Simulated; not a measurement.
**Defect calculation, host ZrSiO4**

Theory: DFT PBE, scalar-relativistic, plane waves, PAW. Run with 420 eV cutoff, 2×2×2 k-mesh, Gaussian smearing of 0.01 eV, collinear spin in charge 0 alone.

Host crystal, relaxed:

```
CELL_PARAMETERS angstrom
-3.33876 3.33876 3.01174
3.33876 -3.33876 3.01174
3.33876 3.33876 -3.01174
ATOMIC_POSITIONS crystal
Zr 0.00000 0.00000 0.00000
Zr 0.75000 0.25000 0.50000
Si 0.50000 0.50000 0.00000
Si 0.25000 0.75000 0.50000
O 0.13591 0.31967 0.81624
O 0.06967 0.75342 0.68376
O 0.06967 0.38591 0.31624
O 0.50342 0.31967 0.18376
O 0.68033 0.49658 0.81624
O 0.61409 0.93033 0.68376
O 0.24658 0.93033 0.31624
O 0.68033 0.86409 0.18376
```

Supercell of 36 atoms, rows in host cell vectors: 1 0 1; 0 -1 -1; 1 2 0. Atoms relax at the host's cell from a start displaced at random by 0.05 Å near the defect, so other minima may exist. The cell is small, so energies carry finite-size errors of tenths of an eV. The host's Kohn–Sham gap is 4.59 eV. Atoms are taken from and returned to the elements' standard states. Charged cells are corrected for image charges with the computed static dielectric tensor (mean 13.6) and aligned with the host's potential at far atoms (alignment terms reach 0.25 eV; the program doubts the alignment in some charges, where it is up to 0.25 eV). No band-filling term is added, and the Fermi level counts from the host's valence band top.

The defect is a foreign atom on a Zr site at (0.000, 0.000, 0.000) of the host cell.

| charge | E_f at the valence band top (eV) | over the neutral state (eV) | moment (μB) | largest move (Å) | atoms near the site |
| --- | --- | --- | --- | --- | --- |
| +1 | 2.58 | 0.18 | 0.00 | 0.12 | 4 O at 2.19 Å, 4 O at 2.40 Å |
| 0 | 2.40 | 0.00 | 0.96 | 0.12 | 4 O at 2.19 Å, 4 O at 2.40 Å |
| -1 | 2.64 | 0.24 | 0.00 | 0.12 | 4 O at 2.19 Å, 4 O at 2.40 Å |

Among the charges computed the stable one is 0 at the valence band top, changing to -1 at 0.24 eV. In charge +1 the extra carrier would gain by moving to a band edge of the host, so it isn't bound in the gap. In charge +1, 0 the cell has partly filled bands: a level of the defect may be part filled, the carrier may sit in the host's bands, or levels may cross between the k points, so transitions that involve it are doubtful.

Question: Which element is it? Judge by the nearest distance in charge 0 and covalent radii.
A. O
B. Y
C. Ba
D. C
E. Cl

Answer: B. The nearest neighbour is O at 2.19 Å, and the summed covalent radii with O are 2.81 Å for Ba, 1.42 Å for C, 1.68 Å for Cl, 1.32 Å for O, 2.56 Å for Y, so Y fits best. Bonds can miss such sums by a tenth of an ångström or more.

Cost: 8 of the runs behind this (inputs of 2 to 36 atoms) needed 1.4 to 89 s of wall time each (median 17 s), on 1 to 4 threads of Intel Xeon 6975P-C (Granite Rapids) or Intel Xeon at 2.5 GHz (Skylake/Cascade Lake), where recorded. Of these: PBE single point, 7.6 s on 4 threads; PBE relaxation (3 runs), 22 to 89 s each on 4 threads. Launch command of the longest: `dft run input.yaml --threads 4 --pin off --max-ram 10240MiB --backend cpu --events-out ev --progress --plain --runs-dir out`. Each time covers all that its run computed. Some machines were shared, so the times are rough. The program was a development build.
